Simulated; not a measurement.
Runs of the program on ZrO2. The typed cell holds 9 atoms: a = 5.421 Å, b = 5.426 Å, c = 5.743 Å, α = 107.33°, β = 107.32°, γ = 110.93°. The cell comes from a database or a generator and needn't be the stable form of this composition.

```tsv
task	level	cell	k mesh	cutoff (eV)	smearing	points for each segment of the path	gap on the mesh (eV)	pressure (GPa)	largest force (eV/Å)
relaxation of the atoms	PBE	atoms relaxed from: strained by +2 %	5 × 5 × 5	420	fermi-dirac 0.05 eV	-	4.13	2.4	0.01
single point	PBE	as given	6 × 6 × 6	420	gaussian 0.014 eV	-	4.07	2.4	0.16
single point	PBE	as given	6 × 6 × 6	420	gaussian 0.013 eV	-	4.07	2.4	0.16
relaxation of the atoms	PBE	atoms relaxed from: strained by +1 %	5 × 5 × 5	420	fermi-dirac 0.05 eV	-	4.10	2.1	-
band structure	r2SCAN	as given	6 × 6 × 6	500	fermi-dirac 0.05 eV	10	4.59	(a)	(b)
```

Alike in all rows: potentials or basis built-in PAW; no spin polarisation.

Fill in the values left out.

(a) -0.2; (b) 0.02.

Caveats: odd divisions of the mesh miss points on the zone boundary, where band edges often lie, so the gap on the mesh can be too wide (some runs); the thresholds are loose for stress (some runs); the PAW data sets come from PBE, with cores solved anew for the run's functional, which leaves a small shift of forces and pressure (some runs).

A k mesh can miss the band edges, and the runs leave out spin-orbit coupling on Zr.

Wall time of the runs with 9 atoms in the input: PBE single point (2 runs), 8.9 to 13 s each; PBE relaxation (2 runs), 21 s each; r2SCAN band structure, 38 s. They ran on 4 threads of Arm Neoverse V2 or Intel Xeon Platinum 8259CL (Skylake/Cascade Lake). Each time covers all that its run computed. The hosts were shared, and the program was a development build.
